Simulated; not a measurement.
This input for FeSb2 was spoiled on purpose:

```yaml
crystal:
  lattice:
    - [5.6812805423, 0.0, 0.0]
    - [0.0, 6.4984798983, 0.0]
    - [0.0, 0.0, 3.3857760682]
  atoms:
    - { symbol: Fe, position: [0.0, 0.0, 0.0], spin: 2.0 }
    - { symbol: Fe, position: [0.5, 0.5, 0.5], spin: 2.5 }
    - { symbol: Sb, position: [0.1995045101, 0.3568400612, 0.0] }
    - { symbol: Sb, position: [0.8004954899, 0.6431599388, 0.0] }
    - { symbol: Sb, position: [0.6995045101, 0.1431599388, 0.5] }
    - { symbol: Sb, position: [0.3004954899, 0.8568400612, 0.5] }
basis:
  ecutwfc: 500
  ecutrho_ratio: 4
kpoints:
  mp_grid: { grid: [6, 6, 8] }
hamiltonian:
  xc: r2scan
scf:
  occupations: { method: gaussian, width: 0.05 }
  max_iter: 75
output:
  forces: true
  stress: true
```

Launched as:
```sh
dft run input.yaml --threads 4 --pin off --max-ram 7168MiB --backend cpu --events-out ev --progress --plain --runs-dir out
```

What is wrong with it?

A moment without spin polarisation. Against the sound input: magnetization: {"spin_polarized": true} → null; crystal.atoms[0].spin: 2.0 (the cap on iterations is only a precaution).

What the program printed:

```
Error: inconsistent input (magnetization.spin_polarized): false but per-atom `spin:`, `per_species`, `initial_magnetization`, `magnetic_field`, or `spin_locking` is set
```

The input was refused before any iteration. It ran for 0.03 s on 4 threads of Arm Neoverse V1, with other jobs on the host, peak memory 0.03 GiB. The run before the change (r²SCAN, 500 eV, 6×6×8 mesh) gave:

```tsv
run	P (GPa)	gap on the mesh (eV)	cell moment (μB)	largest force component (eV/Å)
sound	0.0	metal	2.40	0.008
```

The chain of runs began from a cell as deposited in COD, expanded in volume. The relaxation kept the space group but changed the cell's proportions, one axis by 5 % at equal volume, so the results may not describe the measured structure. The database's entry of this formula in the relaxed cell's space group, Pnnm, has axes of 3.194 × 5.823 × 6.523 Å and 20.22 Å³/atom (2000), the relaxed one 3.386 × 5.681 × 6.498 Å and 20.83.

Of that run: The run wasn't fully tested for a lower electronic state. The moments were started parallel, and the real magnetic order may be another.
